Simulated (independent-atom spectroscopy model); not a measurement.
## Neutron scattering length density of K₂PdCl₆

Material: K₂PdCl₆, density 2.949 g/cm³ (from a cell in the Crystallography Open Database). Computed from tabulated neutron scattering lengths and cross sections; absorption goes as the wavelength, and magnetic scattering is left out.

Wavelength 1.798 Å.

| Property | Result |
| --- | --- |
| Scattering length density | 3.16 × 10⁻⁶ Å⁻² |
| Critical q | 0.0126 Å⁻¹ |
| Absorption coefficient | 0.948 cm⁻¹ |
| Incoherent coefficient | 0.145 cm⁻¹ |
| N × coherent cross section (no crystal structure) | 0.344 cm⁻¹ |
| 1/e length, absorption and incoherent | 9.15 mm |
| X-ray scattering length density at Cu Kα (rₑNΣf₁, Henke) | 23.8 × 10⁻⁶ Å⁻² |
